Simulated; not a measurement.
**KZnF3: the effect of functional**

Crystal: KZnF3.

```
Zn K F
1.0
     4.05000    0.00000    0.00000
     0.00000    4.05000    0.00000
     0.00000    0.00000    4.05000
Zn K F
1 1 3
Direct
  0.50000 0.50000 0.50000
  0.00000 0.00000 0.00000
  0.50000 0.00000 0.50000
  0.00000 0.50000 0.50000
  0.50000 0.50000 0.00000
```

Alike in all runs:

```yaml
Program: an electronic-structure code
Task: band structure
Potentials_or_basis: all-electron LAPW, scalar-relativistic
Cutoff: 384 eV (chosen from the basis error)
Basis_error_allowed: 0.002 eV/atom
k_mesh: 7 × 7 × 7
Occupations: fermi-dirac, width 0.05 eV
Spin: no spin polarisation
```

| functional | gap on the mesh (eV) | pressure (GPa) |
| --- | --- | --- |
| PBEsol | 3.84 | 0.1 |
| LDA | ? | ? |
| r2SCAN | 4.78 | -0.3 |
| PBE | 3.99 | 4.5 |

Question: What does the run with functional LDA give?

Answer: gap on the mesh 3.75 eV; pressure -4.8 GPa.

Caveats: the mesh misses the band edges, which the band path finds closer together.

Run times: 4 timed runs behind this (inputs of 5 atoms) needed 5.5 to 6.6 s of wall time each, on 4 threads of Intel Xeon 6975P-C (Granite Rapids). Of these: LDA band structure, 5.5 s; r2SCAN band structure, 6.6 s. This isn't a like-for-like benchmark. The hosts were shared, so the times are rough. The program was a development build.
